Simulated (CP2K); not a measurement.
A run of CP2K 2026.2:

The input taru_scf.inp:

```
&GLOBAL
  PROJECT taru_scf
  RUN_TYPE ENERGY_FORCE
  PRINT_LEVEL LOW
&END GLOBAL
&FORCE_EVAL
  METHOD QS
  STRESS_TENSOR ANALYTICAL
  &DFT
    BASIS_SET_FILE_NAME BASIS_MOLOPT_UZH
    POTENTIAL_FILE_NAME POTENTIAL_UZH
    &MGRID
      CUTOFF 675
      REL_CUTOFF 60
      NGRIDS 5
    &END MGRID
    &QS
      METHOD GPW
      EPS_DEFAULT 1.0E-9
    &END QS
    &KPOINTS
      SCHEME MONKHORST-PACK 8 8 8
      GAMMA_CENTERED T
      SYMMETRY T
      SYMMETRY_BACKEND SPGLIB
    &END KPOINTS
    &SCF
      SCF_GUESS ATOMIC
      EPS_SCF 1.0E-6
      MAX_SCF 100
      ADDED_MOS 16
      CHOLESKY OFF
      EPS_EIGVAL 1.0E-7
      &DIAGONALIZATION ON
        ALGORITHM STANDARD
      &END DIAGONALIZATION
      &MIXING ON
        METHOD BROYDEN_MIXING
        ALPHA 0.4
        BETA 1.5
        NBUFFER 8
      &END MIXING
      &SMEAR ON
        METHOD FERMI_DIRAC
        ELECTRONIC_TEMPERATURE [K] 580.226
      &END SMEAR
    &END SCF
    &XC
      &XC_FUNCTIONAL
        &GGA_XC_HLE16
        &END GGA_XC_HLE16
      &END XC_FUNCTIONAL
    &END XC
    &PRINT
      &KPOINTS ON
      &END KPOINTS
      &MULLIKEN ON
      &END MULLIKEN
      &MO ON
        ENERGIES T
        OCCUPATION_NUMBERS T
        &EACH
          QS_SCF 0
        &END EACH
        ADD_LAST NUMERIC
      &END MO
      &LOWDIN ON
      &END LOWDIN
      &HIRSHFELD ON
        SHAPE_FUNCTION DENSITY
      &END HIRSHFELD
    &END PRINT
  &END DFT
  &SUBSYS
    &CELL
      A 3.1870000000 0.0000000000 0.0000000000
      B 0.0000000000 3.1870000000 0.0000000000
      C 0.0000000000 0.0000000000 3.1870000000
      PERIODIC XYZ
    &END CELL
    &COORD
      SCALED
      Ta  0.5000000000 0.5000000000 0.5000000000
      Ru  0.0000000000 0.0000000000 0.0000000000
    &END COORD
    &KIND Ta
      BASIS_SET TZVP-MOLOPT-PBE-GTH-q13
      POTENTIAL GTH-PBE-q13
    &END KIND
    &KIND Ru
      BASIS_SET TZVP-MOLOPT-PBE-GTH-q16
      POTENTIAL GTH-PBE-q16
    &END KIND
    &PRINT
      &ATOMIC_COORDINATES ON
      &END ATOMIC_COORDINATES
      &CELL ON
      &END CELL
    &END PRINT
  &END SUBSYS
  &PRINT
    &FORCES ON
    &END FORCES
    &STRESS_TENSOR ON
    &END STRESS_TENSOR
  &END PRINT
&END FORCE_EVAL
```

Potentials or basis: POTENTIAL_UZH Ta GTH-PBE-q13, Ru GTH-PBE-q16; TZVP-MOLOPT-PBE-GTH basis.

Command:

```bash
$ OMP_NUM_THREADS=1 cp2k.psmp -i taru_scf.inp -o taru_scf.out
```

Hardware: 1 thread of Intel(R) Xeon(R) Platinum 8488C (Sapphire Rapids), on a shared host.

Task: How long does it take, and how much memory?

Result: Wall time 65 s on 1 thread of Intel(R) Xeon(R) Platinum 8488C (Sapphire Rapids), with other jobs on the host, peak memory 0.44 GiB. Counts: scf iterations 13, k points 35, basis 70, bands 31, force evaluations 1.
